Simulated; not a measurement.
# HgSe (F-43m) in the unnamed code: further runs

The runs below take HgSe through band structure, single point, equation of state, with HSE06.

Program: the unnamed code. These are calculated values, not measurements. Logs are shortened: lines on timing, memory, paths and dates and some standing lists are left out, and cuts for length are marked.

### 1 The crystal as given

Symmetry: F-43m, No. 216, cubic system. The conventional cell has a = 6.078 Å, b = 6.078 Å, c = 6.078 Å, α = 90.00°, β = 90.00°, γ = 90.00°. Around Hg (site symmetry -43m) lie 4 Se at 2.63 Å. Se (site symmetry -43m) is surrounded by 4 Hg at 2.63 Å.

### 2 Band structure, HSE06

The input, input.yaml:

```yaml
crystal:
  lattice:
    - [0.0, 3.039, 3.039]
    - [3.039, 0.0, 3.039]
    - [3.039, 3.039, 0.0]
  atoms:
    - { symbol: Hg, position: [0.0, 0.0, 0.0] }
    - { symbol: Se, position: [0.75, 0.75, 0.75] }
hamiltonian:
  xc: hse06
  pseudopotentials: { kind: paw }
kpoints:
  mp_grid: { grid: [4, 4, 4] }
  band_path:
    path:
      - [[0.0, 0.0, 0.0], [0.5, 0.0, 0.5], [0.5, 0.25, 0.75], [0.375, 0.375, 0.75], [0.0, 0.0, 0.0], [0.5, 0.5, 0.5], [0.625, 0.25, 0.625], [0.5, 0.25, 0.75], [0.5, 0.5, 0.5], [0.375, 0.375, 0.75]]
      - [[0.625, 0.25, 0.625], [0.5, 0.0, 0.5]]
    npoints: 4
scf:
  occupations: { method: fermi_dirac, width: 0.05 }
  n_extra_bands: 6
output:
  forces: true
  stress: true
  eigenvalues: true
  fatbands: false
```

Potentials or basis: unnamed-code PAW.

Command:

```
$ dft run input.yaml --threads 2 --pin off --max-ram 5632MiB --backend cpu --events-out ev --progress --plain --runs-dir out
```

The log of the run:

```text
Warning: output.stress: scf.convergence.dr2_threshold = 1e-7 eV (the SCF's general default) is looser than the 2e-10 eV advised for a printed stress (1e-10 eV for each atom of the cell: 2). What an SCF threshold leaves in a stress goes as its square root, and in the free energy as the threshold itself, and one threshold admits the most on a small cell: of the crystals measured, under no hybrid functional and no lock of the moments, on runs that ended without the residual-converged pass, on stresses that held no estimate of that error, the worst erred by over 100 MPa in a component at 1e-7 eV an atom and by under 5 at 1e-10. Set scf.convergence.dr2_threshold to 2e-10 eV or tighter. The threshold is an SCF's pass mark: one that does not reach it within its budget of iterations ends unconverged, or closes short of it on a stop that the run arms, and scf.convergence.dr2_threshold's page says what that costs each kind of run
Warning: output.stress: scf.exx.energy_threshold = 1e-6 eV is looser than the 2e-8 eV advised for a stress under a hybrid functional (1e-8 eV for each atom of the cell: 2). Every SCF of the exchange loop can meet its threshold on dr2 while the loop round them stops early: no threshold on dr2 bounds what that leaves in the stress. Set scf.exx.energy_threshold to 2e-8 eV or tighter. The threshold is the loop's pass mark: a loop that does not reach it within its budget of cycles ends unconverged, and scf.exx.energy_threshold's page has the law
Warning: RAYON_NUM_THREADS=2 ignored (pool sized by the plan → 2); use --threads N
scf.n_extra_bands = 6 over 18 filled bands (N_el = 36.0): the run solves 24 bands
Engine: dft, aarch64-unknown-linux-gnu
Pseudopotentials: kind: paw
Pseudopotential: Hg, paw, valence charge 20, recommended cutoff 420 eV (normal), Hg.paw
Pseudopotential: Se, paw, valence charge 16, recommended cutoff 420 eV (normal), Se.paw
Functional definition: HSE06
  parameter a = 0.25
  parameter omega = 0.11/bohr
  exchange = pbe_x - a*pbe_x_sr(omega) + a*exact_x_sr(omega)
  correlation = pbe_c
Crystal: 2 atoms, lattice volume = 56.133 Å³
Basis set: ecut = 420 eV, 1067 PW (Γ), exchange–correlation on 60×60×60 points (8 copies of the dense FFT grid, shifted against one another)
Bands: 24, of which v1, the nominal top of the filled ones, is band 18 counted from 1 (17 counted from 0)
Symmetry: 24 space group operations
Space group: F-43m (ITA 216), of the structure as read, at distance tolerance 3.8e-5 Å
k-points: 8 of 64 (time reversal used)
Non-local potential: Hg, projectors of the file, l = 0: 3, l = 1: 2, l = 2: 2, l = 3: 1
Non-local potential: Se, projectors of the file, l = 0: 2, l = 1: 2, l = 2: 3, l = 3: 1
PAW form: soft (Blöchl's): semilocal exchange-correlation on the pseudo side does not see the compensation charge
PAW frozen core: Hg, regenerated for the run's functional, and the local potential with it (the file was generated under x = pbe(κ = 0.804, μ = 0.2195149727645171), c = pbe(β = 0.06672455060314922))
PAW frozen core: Se, regenerated for the run's functional, and the local potential with it (the file was generated under x = pbe(κ = 0.804, μ = 0.2195149727645171), c = pbe(β = 0.06672455060314922))
PAW one-centre angular grid: Hg, 590 points (default); XC on 64 Gauss nodes
PAW one-centre angular grid: Se, 590 points (default); XC on 64 Gauss nodes
Initial density: superposition of atomic densities (neutral atoms: chi_scale 0, normalization atom), corrected by the library's trained network
Initial wavefunctions: pseudopotential atomic-orbital guess
Functional: x = pbe(κ = 0.804, μ = 0.2195149727645171), c = pbe(β = 0.06672455060314922), warm-up for x = pbe(κ = 0.804, μ = 0.2195149727645171) + 0.25 (exact − pbe) at short range (hse, ω = 0.20786987370883472 Å⁻¹), c = pbe(β = 0.06672455060314922); HSE06 as pw.x's `hse` composes it (authors' and Libxc's form: `xc: wpbeh`)
SCF iter   1: F=—  HF=-19282.823892 eV  |F-HF|=—  |Δ(HF+E_count)|=         —  Δρ=2.25e-3  dr2=2.27e-3  ethr=1.77e-3  ⟨swp⟩=12.2  Hψ=886  notcnv=0
preconditioner: auto → none  [insulator: Δε(μ)=1.058 eV  Ē_g=13.018 eV  σ=0.050 eV  W_gap=0.67  n_scr=14 (ndim 8)  ℏωp=21.0 eV  f_vac=0.193  D(μ)=0.42/eV (n_scr^D=0)]
iter 2 solved again at ethr=4.86e-7 eV; its pass at ethr=6.30e-6 eV (dr2=1.75e-4 eV) is discarded
SCF iter   2: F=—  HF=-19282.823362 eV  |F-HF|=—  |Δ(HF+E_count)|=   5.30e-4  Δρ=5.12e-4  dr2=1.74e-4  ethr=4.86e-7  ⟨swp⟩=3.9  Hψ=870  notcnv=0
SCF iter   3: F=—  HF=-19282.823358 eV  |F-HF|=—  |Δ(HF+E_count)|=   3.97e-6  Δρ=2.42e-4  dr2=1.34e-5  ethr=4.84e-7  ⟨swp⟩=3.0  Hψ=402  notcnv=0
SCF iter   4: F=—  HF=-19282.823385 eV  |F-HF|=—  |Δ(HF+E_count)|=   2.65e-5  Δρ=8.98e-5  dr2=2.21e-6  ethr=3.72e-8  ⟨swp⟩=3.0  Hψ=384  notcnv=0
SCF iter   5: F=—  HF=-19282.823393 eV  |F-HF|=—  |Δ(HF+E_count)|=   8.59e-6  Δρ=9.21e-6  dr2=4.36e-8  ethr=6.14e-9  ⟨swp⟩=3.1  Hψ=404  notcnv=0
SCF iter   6: F=—  HF=-19282.823393 eV  |F-HF|=—  |Δ(HF+E_count)|=   2.93e-7  Δρ=2.52e-6  dr2=2.38e-9  ethr=1.21e-10  ⟨swp⟩=4.0  Hψ=491  notcnv=0
SCF iter   7: F=-19282.823393 eV  HF=-19282.823393 eV  |F-HF|=2.47e-10  |Δ(HF+E_count)|=   4.18e-9  Δρ=7.52e-7  dr2=1.90e-10  ethr=6.61e-12  ⟨swp⟩=3.1  Hψ=438  notcnv=0
SCF 1 converged in 7 iterations: F = -19282.823393 eV  dr2 = 1.90e-10
Initial density: handed on by an earlier stage of this run
Initial wavefunctions: those handed on with the density
Functional: x = pbe(κ = 0.804, μ = 0.2195149727645171) + 0.25 (exact − pbe) at short range (hse, ω = 0.20786987370883472 Å⁻¹), c = pbe(β = 0.06672455060314922); HSE06 as pw.x's `hse` composes it (authors' and Libxc's form: `xc: wpbeh`)
Exchange kernel: α = 0.2500, screened, ω = 0.2079 Å⁻¹, Wigner–Seitz truncation, v(0) = 1035.2605 eV·Å³, q-mesh 4×4×4, nearest image of the exchange supercell L = 17.19 Å, pair-density grid 18×18×18, without the augmentation charges, whose exchange is taken in its separable form by FFT convolution over the k-point mesh (sized by the pseudopotential files, 24×24×24 at the most), smooth part of the exact exchange by density-matrix convolution
Frozen-core exchange: fock
iter 1 solved again at ethr=5.20e-5 eV; its pass at ethr=1.00e-1 eV (dr2=1.87e-2 eV) is discarded
SCF iter   1: F=—  HF=-19287.721181 eV  |F-HF|=—  |Δ(HF+E_count)|=         —  Δρ=7.39e-3  dr2=1.94e-2  ethr=5.20e-5  ⟨swp⟩=4.2  Hψ=933  notcnv=0
preconditioner: auto → none  [insulator: Δε(μ)=1.822 eV  Ē_g=14.860 eV  σ=0.050 eV  W_gap=0.67  n_scr=14 (ndim 8)  ℏωp=21.0 eV  f_vac=0.192  D(μ)=0.42/eV (n_scr^D=0)]
SCF iter   2: F=—  HF=-19287.719693 eV  |F-HF|=—  |Δ(HF+E_count)|=   1.49e-3  Δρ=3.55e-3  dr2=2.21e-3  ethr=5.10e-5  ⟨swp⟩=3.0  Hψ=506  notcnv=0
SCF iter   3: F=—  HF=-19287.719784 eV  |F-HF|=—  |Δ(HF+E_count)|=   9.08e-5  Δρ=1.33e-3  dr2=3.32e-4  ethr=6.01e-6  ⟨swp⟩=3.0  Hψ=415  notcnv=0
SCF iter   4: F=—  HF=-19287.719733 eV  |F-HF|=—  |Δ(HF+E_count)|=   5.16e-5  Δρ=2.84e-4  dr2=3.88e-5  ethr=9.06e-7  ⟨swp⟩=3.0  Hψ=408  notcnv=0
SCF iter   5: F=-19287.719706 eV  HF=-19287.719710 eV  |F-HF|=3.25e-6  |Δ(HF+E_count)|=   2.31e-5  Δρ=7.40e-5  dr2=2.90e-6  ethr=1.01e-7  ⟨swp⟩=3.0  Hψ=415  notcnv=0
SCF 2 stopped early in 5 iterations: F = -19287.719706 eV  dr2 = 2.90e-6
hybrid outer 1: dexx = +1.093e-2 eV, tail = 7.92e-5 eV
Exchange kernel: α = 0.2500, screened, ω = 0.2079 Å⁻¹, Wigner–Seitz truncation, v(0) = 1035.2605 eV·Å³, q-mesh 4×4×4, nearest image of the exchange supercell L = 17.19 Å, pair-density grid 18×18×18, without the augmentation charges, whose exchange is taken in its separable form by FFT convolution over the k-point mesh (sized by the pseudopotential files, 24×24×24 at the most), smooth part of the exact exchange by density-matrix convolution
Frozen-core exchange: fock
SCF iter   1: F=—  HF=-19287.719925 eV  |F-HF|=—  |Δ(HF+E_count)|=         —  Δρ=5.65e-5  dr2=8.16e-7  ethr=1.10e-6  ⟨swp⟩=4.6  Hψ=456  notcnv=0
preconditioner: auto → none  [insulator: Δε(μ)=1.858 eV  Ē_g=14.792 eV  σ=0.050 eV  W_gap=0.67  n_scr=14 (ndim 8)  ℏωp=21.0 eV  f_vac=0.194  D(μ)=0.42/eV (n_scr^D=0)]
SCF iter   2: F=—  HF=-19287.719925 eV  |F-HF|=—  |Δ(HF+E_count)|=   3.30e-7  Δρ=2.98e-5  dr2=1.54e-7  ethr=2.15e-9  ⟨swp⟩=4.0  Hψ=543  notcnv=0
SCF iter   3: F=—  HF=-19287.719925 eV  |F-HF|=—  |Δ(HF+E_count)|=   1.64e-8  Δρ=1.01e-5  dr2=1.26e-8  ethr=4.21e-10  ⟨swp⟩=3.2  Hψ=381  notcnv=0
SCF iter   4: F=-19287.719925 eV  HF=-19287.719925 eV  |F-HF|=5.28e-10  |Δ(HF+E_count)|=   2.85e-9  Δρ=2.51e-6  dr2=1.58e-9  ethr=3.37e-11  ⟨swp⟩=4.4  Hψ=455  notcnv=0  defer=4
SCF 3 converged in 4 iterations: F = -19287.719925 eV  dr2 = 1.58e-9
  Residual-converged pass: ⟨swp⟩=2.9  Hψ=390  notcnv=0  max |occ|·‖R‖ = 2.3e-6 eV (tolerance 2.4e-6 eV)  dr2=1.60e-9  dr2_onsite=2.70e-10  max |Δocc| = 3.3e-13
hybrid outer 2: dexx = +4.825e-7 eV, tail = 2.65e-8 eV, Δε = 5.49e-3 eV (about 1.50e-4 eV left of the loop's levels)
NSCF: frozen V_eff on 42 k-points
hybrid SCF converged: 2 outer / 9 inner (+7 warm-up), last move |dexx| = 4.83e-7 eV, tail = 2.65e-8 eV
Stability not checked: this state was not tested for a lower state beside it, because the functional holds exact exchange (a hybrid, or Hartree-Fock), whose exchange loop this test does not read (fock_operator; see scf.lower_state_search)
Free energy (F): -19287.719925 eV
Frozen-core exchange: fock
Harris-Foulkes:  -19287.719925 eV  (|F-HF|=5.28e-10)
Internal energy: -19287.716853 eV  (E = F + TS)
E sigma→0 (E₀):  -19287.718389 eV
Entropy (-TS):   -0.003072 eV (-1.536 meV/atom)
Fermi energy:    8.433967 eV
--- Per-component energies (eV) ---
  E_band       = -968.149955
  E_kinetic    = 721.411950
  E_local      = -5779.970573  (includes V_loc(G=0)·N_el)
  E_nonlocal   = -520.693040
  E_hartree    = 2648.168127
  E_xc         = -259.131081
  E_vxc        = -285.825979  (∫ρ·V_xc dr)
  E_exx        = -146.104230  (= α·E_x^exact, valence–valence)
  E_paw        = -11777.729019  (= ΣΔE_a)
  E_vpaw       = -107.198879  (= ΣTr[D̂ρ^β])
  E_aug_tail   = 0.000351  (compensation charges beyond the density's cutoff)
  E_ewald      = -4170.766268
  E_core_change = -2.903073  (= ΣΔE_core)
  E_smearing   = -0.003072  (= −TS)
  E_closure    = 0.000002  (closes the sum)
  Σ components = -19287.719925   (vs F -19287.719925, Δ=0.00e0)
--- Forces (eV/Å), atoms counted from 1 ---
  atom   1  Hg    -0.00000000    -0.00000000     0.00000000
  atom   2  Se     0.00000000    -0.00000000    -0.00000000
  max |Σ_I F_I| component: 1.85e-17 eV/Å
--- Stress (GPa, compression-positive) ---
        3.180219      -0.000000      -0.000000
       -0.000000       3.180219       0.000000
       -0.000000       0.000000       3.180219
  P = ⅓ Tr σ = 3.1802 GPa (31.802 kbar)
--- Band table (eV; the first three rows and the last of 8) ---
  k-point 0: bands = ["-110.7923", "-58.0036", "-58.0036", "-58.0036", "-42.7809", "-42.7809", "-42.7809", "-42.7765", "-42.7765", "-6.2500", "0.1552", "0.1552", "0.1552", "0.9111", "0.9111", "8.2121", "8.3984", "8.3984", "8.3984", "14.7999", "14.7999", "14.7999", "17.9819", "20.8540"]
  k-point 1: bands = ["-110.7924", "-58.0035", "-58.0035", "-58.0033", "-42.7810", "-42.7809", "-42.7809", "-42.7765", "-42.7765", "-5.9905", "0.2571", "0.2571", "0.3834", "0.9136", "0.9136", "4.9670", "7.8300", "7.8300", "10.2562", "14.6783", "15.4482", "15.4482", "18.9134", "19.5541"]
  k-point 2: bands = ["-110.7924", "-58.0035", "-58.0035", "-58.0031", "-42.7810", "-42.7810", "-42.7810", "-42.7765", "-42.7765", "-5.7167", "0.3338", "0.3338", "0.9563", "0.9563", "1.2797", "2.4906", "7.3242", "7.3242", "10.3475", "15.5914", "15.5914", "16.4229", "18.6292", "21.3182"]
  k-point 7: bands = ["-110.7924", "-58.0037", "-58.0033", "-58.0028", "-42.7811", "-42.7810", "-42.7810", "-42.7765", "-42.7764", "-5.5400", "0.4785", "0.5533", "0.8497", "0.8652", "1.5904", "2.7226", "5.4494", "5.7291", "13.0681", "14.3499", "15.4852", "16.7268", "19.9485", "21.8787"]
```

It took 84 s on 2 threads of Arm Neoverse V2, shared host; peak memory 0.79 GiB.

What came out:

```yaml
Free_energy: -19287.7199 eV
Pressure: 3.2 GPa
Band_gap_on_the_k_mesh: none (metal or under the smearing width)
```

Levels at the corners of the path, in eV from the Fermi level:
| point | band 16 | band 17 | band 18 | band 19 | band 20 | band 21 |
| --- | --- | --- | --- | --- | --- | --- |
| Γ | -0.22 | -0.04 | -0.04 | -0.04 | 6.37 | 6.37 |
| X | -5.55 | -2.54 | -2.54 | 3.62 | 3.68 | 9.51 |
| W | -5.71 | -2.98 | -2.70 | 4.63 | 5.92 | 7.05 |
| K | -5.68 | -3.18 | -2.09 | 3.78 | 5.35 | 8.87 |
| Γ | -0.22 | -0.04 | -0.04 | -0.04 | 6.37 | 6.37 |
| L | -5.94 | -1.11 | -1.11 | 1.91 | 7.16 | 7.16 |
| U | -5.68 | -3.18 | -2.09 | 3.78 | 5.35 | 8.87 |
| W | -5.71 | -2.98 | -2.70 | 4.63 | 5.92 | 7.05 |
| L | -5.94 | -1.11 | -1.11 | 1.91 | 7.16 | 7.16 |
| K | -5.68 | -3.18 | -2.09 | 3.78 | 5.35 | 8.87 |
| U | -5.68 | -3.18 | -2.09 | 3.78 | 5.35 | 8.87 |
| X | -5.55 | -2.54 | -2.54 | 3.62 | 3.68 | 9.51 |

Caveat: the k mesh is coarse (spacing up to 0.45 Å⁻¹), so the values aren't converged, least of all with exact exchange; spin-orbit coupling is left out, which moves the levels of the heavy elements; the PAW data sets come from PBE, with cores solved anew for the run's functional, which leaves a small shift of forces and pressure; the thresholds are loose for stress.

[end of part 1 of 2]
